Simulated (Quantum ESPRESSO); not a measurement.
TiAs under changes of volume

One of the cells (17.663 Å³/atom); the others are scaled copies at fixed shape and fractional positions:

```
CELL_PARAMETERS angstrom
3.68019 0.00000 0.00000
-1.84009 3.18714 0.00000
0.00000 0.00000 6.02367
ATOMIC_POSITIONS crystal
As 0.33333 0.66667 0.25000
As 0.66667 0.33333 0.75000
Ti 0.00000 0.00000 0.00000
Ti 0.00000 0.00000 0.50000
```

The cell is a database's computed one.

| Item | Value |
| --- | --- |
| Program | Quantum ESPRESSO 7.5 |
| Functional | r2SCAN |
| Potentials or basis | SG15 PBE 1.2 |
| Cutoff | 952 eV |
| Density cutoff | 3810 eV |
| k mesh | 6 × 6 × 4 |
| Occupations | fermi-dirac, width 0.05 eV |
| Spin | no spin polarisation |

```tsv
volume (Å³/atom)	energy over the lowest point (meV/atom)	pressure (GPa)
16.603	?	?
16.957	12.56	5.8
17.310	3.19	2.8
17.663	0.00	0.2
18.017	2.38	-2.2
18.370	9.78	-4.4
```

Problem. What does the run at 16.603 Å³/atom give?

Solution. Energy over the lowest point 28.80 meV/atom; pressure 9.1 GPa.

Worked out: A Birch-Murnaghan fit of order 3 (a polynomial in V^(-2/3)) to the other rows has its minimum at 17.68 Å³/atom with B0 = V·E''(V) = 126 GPa and B' = 4.2 at fixed shape and positions, which overstates the stiffness. It gives 28.84 meV/atom at 16.603 Å³/atom, against the run's 28.80, and -dE/dV = 9.0 GPa, against 9.1.

Energies are extrapolated to zero smearing.

Caveats: the potentials were made for another functional, which shifts forces and pressure.

Cost: 6 timed runs behind this (r2SCAN single point; inputs of 4 atoms) took 5.5 to 5.9 min of wall time each (median 5.9 min), on 2 MPI ranks of Arm Neoverse V2. Launch command: `OMP_NUM_THREADS=1 mpirun -n 2 pw.x -nk 2 -in pw.in > pw.out`. The hosts were shared with other jobs, which can slow a run.
